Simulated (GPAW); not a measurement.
# TiSe2 (P-3m1) in GPAW: a series of runs

The runs below take TiSe2 through single point, with LDA+U, PBE+U.

The COD entry that gives the cell may itself be a prediction, so a difference from it is no test against experiment.

All numbers are computed with GPAW 26.7.0; they aren't measurements. Logs are shortened: lines on timing, memory, paths and dates and some standing lists are left out, and cuts for length are marked. The log counts tension as positive stress, the text compression.

## Step 1: The crystal as given

It takes space group P-3m1 (No. 164, trigonal). Conventional cell: a = 3.536 Å, b = 3.536 Å, c = 6.004 Å, α = 90.00°, β = 90.00°, γ = 120.00°. Se (site symmetry 3m) is surrounded by 3 Ti at 2.55 Å. Around Ti (site symmetry -3m) lie 6 Se at 2.55 Å.

## Step 2: Single point, LDA+U (volume scaled by 1.04)

File run.py:

```python
from ase.dft.bandgap import bandgap
from ase.io import read, write
from ase.units import GPa
from gpaw import GPAW, PW

atoms = read('TiSe2.cif')

calc = GPAW(mode=PW(400),
            xc='LDA',
            kpts={'size': (7, 7, 4), 'gamma': True},
            occupations={'name': 'fermi-dirac', 'width': 0.01},
            setups={'Ti': ':d,3.0'},
            nbands=24,
            convergence={'density': 1e-05, 'energy': 1e-05},
            maxiter=150,
            txt='gpaw.txt')
atoms.calc = calc
energy = atoms.get_potential_energy()
forces = atoms.get_forces()
stress = atoms.get_stress()
calc.write('gs.gpw')
write('result.traj', atoms)
print(f'Energy: {energy:.6f} eV')
print('Forces (eV/A):')
print(forces.round(4))
print('Stress (GPa):', (stress / GPa).round(3))
print('Fermi level:', round(calc.get_fermi_level(), 4), 'eV')
print(f'Gap: {bandgap(calc)[0]:.4f} eV, direct: {bandgap(calc, direct=True)[0]:.4f} eV')
```

File TiSe2.cif:

```cif
data_TiSe2
_cell_length_a 3.58253165
_cell_length_b 3.58253165
_cell_length_c 6.08300906
_cell_angle_alpha 90.00000000
_cell_angle_beta 90.00000000
_cell_angle_gamma 120.00000000
_space_group_name_H-M_alt 'P-3m1'
_space_group_name_Hall '-P 3 2"'
_space_group_IT_number 164
loop_
_space_group_symop_operation_xyz
'x,y,z'
'-x,-y,-z'
'-y,x-y,z'
'y,-x+y,-z'
'-x+y,-x,z'
'x-y,x,-z'
'y,x,-z'
'-y,-x,z'
'x-y,-y,-z'
'-x+y,y,z'
'-x,-x+y,-z'
'x,x-y,z'
loop_
_atom_site_label
_atom_site_type_symbol
_atom_site_symmetry_multiplicity
_atom_site_Wyckoff_symbol
_atom_site_fract_x
_atom_site_fract_y
_atom_site_fract_z
_atom_site_occupancy
Se1 Se 2 d 0.6666666667 0.3333333333 0.7448000000 1
Ti1 Ti 1 a 0.0000000000 0.0000000000 0.0000000000 1
```

Potentials or basis: the program's PAW data sets (release 1.2.1) made for this functional, pw.

The run is started by

```sh
OMP_NUM_THREADS=1 python run.py
```

gpaw.txt:

```text
__  _  _
 | _ |_)|_||  |
 |__||  | ||/\| - 26.7.0

Input parameters:
  mode=PW(ecut=400.0),
  convergence={'density': 1e-05, 'energy': 1e-05},
  kpts=MonkhorstPack(size=(7, 7, 4), gamma=True),
  maxiter=150,
  nbands=24,
  occupations=Occupations(name='fermi-dirac', width=0.01),
  setups={'Ti': ':d,3.0'},
  xc=XC(name='LDA')

Diagonalizing LCAO Hamiltonian
Converting LCAO to pw mode

            Se

         Se

       Ti

Atoms  # Å, Bohr magnetons
|   | symbol |         x |        y |        z |    initial magnetic moments |
|---|--------|-----------|----------|----------|-----------------------------|
| 0 |     Se |  1.791266 | 1.034188 | 4.530625 | ( 0.0000,  0.0000,  0.0000) |
| 1 |     Se | -0.000000 | 2.068376 | 1.552384 | ( 0.0000,  0.0000,  0.0000) |
| 2 |     Ti |  0.000000 | 0.000000 | 0.000000 | ( 0.0000,  0.0000,  0.0000) |

Unit cell  # Å
| periodic |         x |        y |        z |  lengths |     angles |
|----------|-----------|----------|----------|----------|------------|
|      yes |  3.582532 | 0.000000 | 0.000000 | 3.582532 |  90.000000 |
|      yes | -1.791266 | 3.102563 | 0.000000 | 3.582532 |  90.000000 |
|      yes |  0.000000 | 0.000000 | 6.083009 | 6.083009 | 120.000000 |

Number of symmetries: 12
Symmetry operations  # r_c * U_cc + t_c -> r_c
|    | kind |            matrix            |
|----|------|------------------------------|
|  0 |  σ   |  1, 1, 0,  0,-1, 0,  0, 0, 1 |
|  1 |  S6  |  1, 1, 0, -1, 0, 0,  0, 0,-1 |
|  2 |  E   |  1, 0, 0,  0, 1, 0,  0, 0, 1 |
|  3 |  C2  |  1, 0, 0, -1,-1, 0,  0, 0,-1 |
|  4 |  C2  |  0, 1, 0,  1, 0, 0,  0, 0,-1 |
|  5 |  C3  |  0, 1, 0, -1,-1, 0,  0, 0, 1 |
|  6 |  S6  |  0,-1, 0,  1, 1, 0,  0, 0,-1 |
|  7 |  σ   |  0,-1, 0, -1, 0, 0,  0, 0, 1 |
|  8 |  σ   | -1, 0, 0,  1, 1, 0,  0, 0, 1 |
|  9 |  i   | -1, 0, 0,  0,-1, 0,  0, 0,-1 |
| 10 |  C3  | -1,-1, 0,  1, 0, 0,  0, 0, 1 |
| 11 |  C2  | -1,-1, 0,  0, 1, 0,  0, 0,-1 |

BZ-sampling:
  Number of BZ points: 196
  Number of IBZ points: 28

  Monkhorst-Pack size: [7, 7, 4]
  Monkhorst-Pack shift: [0.0, 0.0, 0.125]

K-points  # in reciprocal-cell coordinates
|     |                                coordinates |     weight |
|-----|--------------------------------------------|------------|
|   0 | (  0.00000000,   0.00000000,   0.00000000) | 0.00510204 |
|   1 | (  0.00000000,   0.00000000,   0.25000000) | 0.01020408 |
|   2 | (  0.00000000,   0.00000000,   0.50000000) | 0.00510204 |
|   3 | (  0.14285714,   0.00000000,  -0.25000000) | 0.03061224 |
|   4 | (  0.14285714,   0.00000000,   0.00000000) | 0.03061224 |
|   5 | (  0.14285714,   0.00000000,   0.25000000) | 0.03061224 |
|   6 | (  0.14285714,   0.00000000,   0.50000000) | 0.03061224 |
|   7 | (  0.28571429,  -0.14285714,   0.00000000) | 0.03061224 |
|   8 | (  0.28571429,  -0.14285714,   0.25000000) | 0.06122449 |
|   9 | (  0.28571429,  -0.14285714,   0.50000000) | 0.03061224 |
| ... |                                            |            |
|  27 | (  0.42857143,   0.42857143,   0.50000000) | 0.03061224 |

Plane wave coefficients: 1246
Cutoff: 400.0 eV

Spin-components: 1 (collinear spins)
Bands:           24
Projectors:      16
Spin-degeneracy: 2
Datatype:        complex128

Density:
  Valence electrons: 24.0
  Components: 1
  Grid points: [18 18 30]
  Charge: 0.0  # |e|

Potential:
  Grid points: [18 18 30]

species:
  Se:
    name:    Selenium
    Z:       34.0
    valence: 6
    core:    28
    charge:  0.0  # [|e|]
    compensation charges:
      type: gauss
      rc: 0.27  # [Å]
      lmax: 2
    cutoffs:
      filter: 1.77  # [Å]
      core: 2.67  # [Å]
    projectors
    | kind |    occ | energy [eV] | rcut [Å] |
    |------|--------|-------------|----------|
    |   4s |  2.000 |     -17.472 |    0.847 |
    |   4p |  4.000 |      -6.656 |    1.005 |
    |    s |        |       9.739 |    0.847 |
    |    p |        |      20.555 |    1.005 |
    |    d |        |       0.000 |    0.847 |

    Using partial waves for Se as LCAO basis

  Ti:
    name:    Titanium
    Z:       22.0
    valence: 12
    core:    10
    charge:  0.0  # [|e|]
    Hubbard: {U: 3.0,  # eV
              l: 2,
              scale: True}
    compensation charges:
      type: gauss
      rc: 0.38  # [Å]
      lmax: 2
    cutoffs:
      filter: 2.23  # [Å]
      core: 1.02  # [Å]
    projectors
    | kind |    occ | energy [eV] | rcut [Å] |
    |------|--------|-------------|----------|
    |   3s |  2.000 |     -62.257 |    1.270 |
    |   4s |  2.000 |      -4.593 |    1.270 |
    |   3p |  6.000 |     -38.791 |    1.058 |
    |   4p |  0.000 |      -1.536 |    1.058 |
    |   3d |  2.000 |      -4.463 |    1.058 |
    |    d |        |      22.748 |    1.058 |

    Using partial waves for Ti as LCAO basis

Reference energy: -155208.296340  # eV

eigensolver:
  PPCG
  Converge bands: occupied
  niter=2

density mixing:
  MSR1-Mixer
  Pratt-step length: 0.05
  Maximum mixing coefficient: 0.75
  Old densities: 10
  SVD Regularization: 0.005
  Good broyden scale: 1.0
  Trust region scale: 1.0
  Backstep threshold: 4.0
  History deletion threshold: 6.0
  Fourier metric: weight=20.0, sigma=0.015

occupation numbers:
  Fermi-Dirac:
    width: 0.0100  # eV

poisson solver:
  ecut: 3200.0  # eV

xc functional:
  name: None

convergence criteria:
- Maximum integral of absolute [dens]ity change: 1e-05 electrons / valence electron
- Maximum [total energy] change in last 3 cyles: 1e-05 eV / valence electron
- Maximum integral of absolute [eigenst]ate change: 4e-08 eV^2 / valence electron
maximum number of iterations: 150

SCF iterations
|iter     | |      energy | eigst |  dens |
|---------|-|-------------|-------|-------|
|iter:   1| |  -17.713417 | -0.22 |       |
|iter:   2| |  -17.332418 | -2.40 | -1.03 |
|iter:   3| |  -16.780782 | -1.53 | -1.10 |
|iter:   4| |  -16.804539 | -3.09 | -1.49 |
|iter:   5| |  -16.801407 | -2.99 | -1.61 |
|iter:   6| |  -16.806722 | -3.53 | -1.92 |
|iter:   7| |  -16.806827 | -4.64 | -2.56 |
|iter:   8| |  -16.807023 | -5.39 | -3.12 |
|iter:   9| |  -16.807017c| -6.44 | -3.51 |
|iter:  10| |  -16.807019c| -7.69c| -4.25 |
|iter:  11| |  -16.807019c| -8.18c| -5.05c|

Converged in 11 steps
Energy contributions relative to reference atoms: (reference = -155208.296340)

Energy contributions:
  Kinetic:          15.432382
  Coulomb:         -18.416744
  Zero:              0.055840
  External:          0.000000
  Xc:              -13.878266
  Entropy:          -0.000461
  Spinorbit:         0.000000
  ----------------------------
  Free energy:     -16.807249
  Extrapolated:    -16.807019

dipole moment: (-5.770227, -9.994326, -19.595273)  # |e|*Ang

Fermi level: 5.913
Eigenvalues  # (at kpt = [0.000, 0.000, 0.000])
| band index |      eig [eV] | occ [0-2] |
|------------|---------------|-----------|
|          0 |       -52.377 |     2.000 |
|        ... |               |           |
|          2 |       -28.867 |     2.000 |
|          3 |       -28.860 |     2.000 |
|          4 |        -8.096 |     2.000 |
|          5 |        -6.763 |     2.000 |
|          6 |         0.508 |     2.000 |
|          7 |         3.431 |     2.000 |
[... 8 lines left out ...]
|         16 |         8.845 |     0.000 |
|         17 |        10.899 |     0.000 |
|        ... |               |           |
|         23 |        17.887 |     0.000 |

No gap
No difference between direct/indirect transitions

Forces  # eV/Ang
|       x |        y |        z |
|---------|----------|----------|
| 0.00000 |  0.00000 |  0.53710 |  # Se   0
| 0.00000 |  0.00000 | -0.53710 |  # Se   1
| 0.00000 | -0.00000 |  0.00000 |  # Ti   2

Stress tensor  # eV/Ang^3
|         x |         y |        z |
|-----------|-----------|----------|
|  0.039668 | -0.000000 | 0.000000 |
| -0.000000 |  0.039668 | 0.000000 |
|  0.000000 |  0.000000 | 0.035853 |

# Writing to gs.gpw (mode='')
```

Wall time 21 s (1 thread of Arm Neoverse V1, shared host); peak memory 0.15 GiB.

These settings aren't checked as converged: the numbers below hold their error.

What came out:

```yaml
Free_energy: -16.8072 eV
Pressure: -6.2 GPa
Largest_force: 0.537 eV/Å
Band_gap_on_the_k_mesh: none (metal or under the smearing width)
```

Caveat: the cutoff is short for stress and forces, so pressures can be off by a GPa or more; U without spin polarisation on a metal has little footing.

## Step 3: Single point, PBE+U

run.py, as its differences from that of step 2:

```diff
@@ -1,3 +1,4 @@
+from ase import Atoms
 from ase.dft.bandgap import bandgap
-from ase.io import read, write
+from ase.io import write
 from ase.units import GPa
@@ -5,6 +6,13 @@
 
-atoms = read('TiSe2.cif')
+atoms = Atoms(['Se', 'Se', 'Ti'],
+              cell=[[3.536, 0.0, 0.0],
+                    [-1.768, 3.0622658278, 0.0],
+                    [0.0, 0.0, 6.004]],
+              scaled_positions=[[0.6666666667, 0.3333333333, 0.7448],
+                                [0.3333333333, 0.6666666667, 0.2552],
+                                [0.0, 0.0, 0.0]],
+              pbc=True)
 
-calc = GPAW(mode=PW(400),
-            xc='LDA',
+calc = GPAW(mode=PW(500),
+            xc='PBE',
             kpts={'size': (7, 7, 4), 'gamma': True},
```

Potentials or basis: GPAW PAW data sets (gpaw-data 1.2.1), pw.

The run is started by

```sh
OMP_NUM_THREADS=1 python run.py
```

gpaw.txt:

```text
__  _  _
 | _ |_)|_||  |
 |__||  | ||/\| - 26.7.0

Input parameters:
  mode=PW(ecut=500.0),
  convergence={'density': 1e-05, 'energy': 1e-05},
  kpts=MonkhorstPack(size=(7, 7, 4), gamma=True),
  maxiter=150,
  nbands=24,
  occupations=Occupations(name='fermi-dirac', width=0.01),
  setups={'Ti': ':d,3.0'},
  xc=XC(name='PBE')

Diagonalizing LCAO Hamiltonian
Converting LCAO to pw mode

            Se

         Se

       Ti

Atoms  # Å, Bohr magnetons
|   | symbol |         x |        y |        z |    initial magnetic moments |
|---|--------|-----------|----------|----------|-----------------------------|
| 0 |     Se |  1.768000 | 1.020755 | 4.471779 | ( 0.0000,  0.0000,  0.0000) |
| 1 |     Se | -0.000000 | 2.041511 | 1.532221 | ( 0.0000,  0.0000,  0.0000) |
| 2 |     Ti |  0.000000 | 0.000000 | 0.000000 | ( 0.0000,  0.0000,  0.0000) |

Unit cell  # Å
| periodic |         x |        y |        z |  lengths |     angles |
[... 167 lines left out ...]
Energy contributions relative to reference atoms: (reference = -155431.078543)

Energy contributions:
  Kinetic:          26.251784
  Coulomb:         -27.503583
  Zero:              0.012252
  External:          0.000000
  Xc:              -13.519100
  Entropy:          -0.000352
  Spinorbit:         0.000000
  ----------------------------
  Free energy:     -14.758999
  Extrapolated:    -14.758823

dipole moment: (-5.664890, -9.811876, -19.237555)  # |e|*Ang

Fermi level: 6.703
Eigenvalues  # (at kpt = [0.000, 0.000, 0.000])
| band index |      eig [eV] | occ [0-2] |
|------------|---------------|-----------|
|          0 |       -52.116 |     2.000 |
|        ... |               |           |
|          2 |       -28.298 |     2.000 |
|          3 |       -28.298 |     2.000 |
|          4 |        -7.536 |     2.000 |
|          5 |        -6.083 |     2.000 |
|          6 |         1.066 |     2.000 |
|          7 |         4.077 |     2.000 |
[... 8 lines left out ...]
|         16 |         9.758 |     0.000 |
|         17 |        12.003 |     0.000 |
|        ... |               |           |
|         23 |        18.941 |     0.000 |

No gap
No difference between direct/indirect transitions

Forces  # eV/Ang
|        x |        y |        z |
|----------|----------|----------|
| -0.00000 |  0.00000 | -0.18457 |  # Se   0
|  0.00000 | -0.00000 |  0.18457 |  # Se   1
|  0.00000 |  0.00000 |  0.00000 |  # Ti   2

Stress tensor  # eV/Ang^3
|         x |         y |         z |
|-----------|-----------|-----------|
| -0.020451 | -0.000000 |  0.000000 |
|  0.000000 | -0.020451 | -0.000000 |
|  0.000000 | -0.000000 | -0.024991 |

# Writing to gs.gpw (mode='')
```

stdout:

```text
Energy: -14.758823 eV
Forces (eV/A):
[[-0.      0.     -0.1846]
 [ 0.     -0.      0.1846]
 [ 0.      0.      0.    ]]
Stress (GPa): [-3.277 -3.277 -4.004 -0.     0.    -0.   ]
Fermi level: 6.7032 eV
Gap: 0.0000 eV, direct: 0.0000 eV
```

Wall time 32 s (1 thread of Arm Neoverse N1, shared host); peak memory 0.16 GiB.

What came out:

* Free energy: -14.7590 eV
* Pressure: 3.5 GPa
* Largest force: 0.185 eV/Å
* Band gap on the k mesh: none (metal or under the smearing width)

Forces in eV/Å, atoms in the order of the input:
```
Se   0.000  0.000 -0.185
Se   0.000  0.000  0.185
Ti   0.000  0.000  0.000
```

Caveat: the cutoff is short for stress and forces, so pressures can be off by a GPa or more; this functional lacks dispersion, which binds the layers, so the pressure and a relaxed spacing across them are unreliable; U without spin polarisation on a metal has little footing.

## Step 4: Single point, LDA+U (cell strained at random at fixed volume)

run.py, as its differences from that of step 3:

```diff
@@ -7,5 +7,5 @@
 atoms = Atoms(['Se', 'Se', 'Ti'],
-              cell=[[3.536, 0.0, 0.0],
-                    [-1.768, 3.0622658278, 0.0],
-                    [0.0, 0.0, 6.004]],
+              cell=[[3.464155, -0.030339, -0.041017],
+                    [-1.758352, 3.058553, 0.034854],
+                    [-0.069646, 0.028125, 6.167961]],
               scaled_positions=[[0.6666666667, 0.3333333333, 0.7448],
@@ -16,6 +16,6 @@
 calc = GPAW(mode=PW(500),
-            xc='PBE',
+            xc='LDA',
             kpts={'size': (7, 7, 4), 'gamma': True},
             occupations={'name': 'fermi-dirac', 'width': 0.01},
-            setups={'Ti': ':d,3.0'},
+            setups={'Ti': ':d,5.0'},
             nbands=24,
```

Potentials or basis: the program's PAW data sets (release 1.2.1) made for this functional, pw.

The run is started by

```sh
OMP_NUM_THREADS=1 python run.py
```

Run time: 72 s. Hardware: 1 thread of Arm Neoverse V1, shared host; peak memory 0.23 GiB.

Results (log left out):

```yaml
Free_energy: -15.5115 eV
Pressure: -1.4 GPa
Largest_force: 0.371 eV/Å
Band_gap_on_the_k_mesh: none (metal or under the smearing width)
```

Forces in eV/Å, atoms in the order of the input:
```
Se  -0.139  0.109  0.326
Se   0.139 -0.109 -0.326
Ti   0.000  0.000  0.000
```

Stress tensor (GPa, compression positive):
```
 0.56  0.35  1.16
 0.35 -1.23 -0.97
 1.16 -0.97 -3.59
```

Levels at points of the mesh, in eV from the Fermi level:
```csv
k point,band 8,band 9,band 10,band 11,band 12,band 13,band 14,band 15,band 16,band 17
"(0.00, 0.00, 0.00)",-2.65,-2.47,-0.47,0.13,0.30,0.64,0.78,0.88,2.95,3.02
"(0.00, 0.00, 0.50)",-3.15,-2.61,-2.43,-0.06,0.13,0.64,0.80,1.47,3.20,3.29
```

Caveat: the cutoff is short for stress and forces, so pressures can be off by a GPa or more; U without spin polarisation on a metal has little footing.
